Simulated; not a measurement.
The system is CoPd3.

```
CELL_PARAMETERS angstrom
3.85037 0.00000 0.00000
0.00000 3.85037 0.00000
0.00000 0.00000 3.85037
ATOMIC_POSITIONS crystal
Pd 0.50000 0.50000 0.00000
Pd 0.50000 0.00000 0.50000
Pd 0.00000 0.50000 0.50000
Co 0.00000 0.00000 0.00000
```

The cell comes from a database or a generator and needn't be the stable form of this composition.

Base run:

| Property | Result |
| --- | --- |
| Program | unnamed code |
| Functional | PBEsol |
| Potentials or basis | all-electron LAPW, scalar-relativistic |
| Cutoff | 254 eV |
| Density cutoff | 1015 eV |
| Basis error allowed | 0.002 eV/atom |
| k mesh | 7 × 7 × 7 |
| Occupations | fermi-dirac, width 0.05 eV |
| Spin | collinear spin, ferromagnetic start |
| Starting moments | [0.0, 0.0, 0.0, 2.0] μB |

Its results: pressure -7.5 GPa; net moment 3.02 μB per cell; site moments Pd +0.34; Co +2.08 μB.

Task: The run is repeated on the same cell with these changes: functional from PBEsol to LDA. What comes out?

Result: Pressure -13.4 GPa; net moment 2.97 μB per cell; site moments Pd +0.33; Co +2.03 μB.

LDA binds more tightly than PBEsol, so the same cell stands under less pressure.

Not every run made on this cell is shown here.

Wall-clock times with 4 atoms in the input: LDA band structure, 20 s; PBEsol band structure, 23 s. They ran on 4 threads of Arm Neoverse V2. Launch command: `dft run input.yaml --threads 4 --pin off --max-ram 12288MiB --backend cpu --events-out ev --progress --plain --runs-dir out`. Each time covers all that its run computed. The hosts were shared with other jobs. The program was a development build.
